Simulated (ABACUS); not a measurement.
Runs of ABACUS 3.10.1 on GaHO2. It takes space group Pmn2_1 (No. 31, orthorhombic). The conventional cell has a = 2.965 Å, b = 4.334 Å, c = 4.900 Å, α = 90.00°, β = 90.00°, γ = 90.00°. Ga (site symmetry m) is surrounded by 6 O at 1.94 to 2.11 Å. Around O (site symmetry m) lie 1 H at 1.53 Å. Around O (site symmetry m) lie 1 H at 1.02 Å. H (site symmetry m) is surrounded by 1 O at 1.02 Å. The cell comes from a database or a generator and needn't be the stable form of this composition.

```tsv
task	potentials or basis	cell	cutoff (eV)	SCF threshold on the density	eigensolver	gap on the mesh (eV)	pressure (GPa)	V0 of scaled cells (Å³/atom)	B0 (GPa)	largest force (eV/Å)
single point	PseudoDojo NC SR 0.4.1 PBE standard, DZP LCAO (the cutoffs set its grid)	atoms moved at random, drawn with an rms of 0.05 Å	1361	1e-07	genelpa	3.53	13.4	-	-	3.59
single point	PseudoDojo NC SR 0.4.1 PBE standard, plane waves	as given	1143	1e-08	dav	(b)	7.1	-	-	0.12
single point	PseudoDojo NC SR 0.4.1 PBE standard, plane waves	atoms moved at random, drawn with an rms of 0.05 Å	1143	1e-08	dav	3.55	10.5	-	-	2.72
equation of state	PseudoDojo NC SR 0.4.1 PBE standard, plane waves	as given	1143	1e-08	dav	-	-	(c)	190	-
single point	PseudoDojo NC SR 0.4.1 PBE standard, DZP LCAO (the cutoffs set its grid)	as given	1361	1e-07	genelpa	3.43	9.9	-	-	0.75
equation of state	PseudoDojo NC SR 0.4.1 PBE standard, DZP LCAO (the cutoffs set its grid)	as given	1361	1e-07	genelpa	-	-	(a)	183	-
```

Alike in all rows: level PBE; no spin polarisation; k mesh 9 × 6 × 6; smearing fermi-dirac 0.05 eV.

Estimate the missing entries.

(a) 8.26; (b) 3.46; (c) 8.15.

Caveats: the atomic orbitals were generated for these runs and aren't a published set (some runs); the basis of atomic orbitals isn't converged, which shifts pressures, moduli and gaps (some runs); an odd mesh through Γ misses points on the zone boundary, where band edges often lie (some runs); there are fewer bands than atomic start orbitals, so a level may be missed at k points of high symmetry (some runs); the cell was scaled at fixed shape and fractional positions, which overstates the stiffness of a crystal with free parameters, most of all of layers and chains (some runs).

A k mesh can miss the band edges, and the runs leave out spin-orbit coupling on Ga.

Wall-clock times with 8 atoms in the input: PBE single point (4 runs), 16 s to 3.3 min each; PBE equation of state (2 runs), 1.9 to 3.5 min each. They ran on 4 MPI ranks of various AMD EPYC and Intel Xeon processors. Launch command: `OMP_NUM_THREADS=1 mpirun -np 4 abacus > log`. This isn't a like-for-like benchmark. The hosts were shared, so the times are rough.
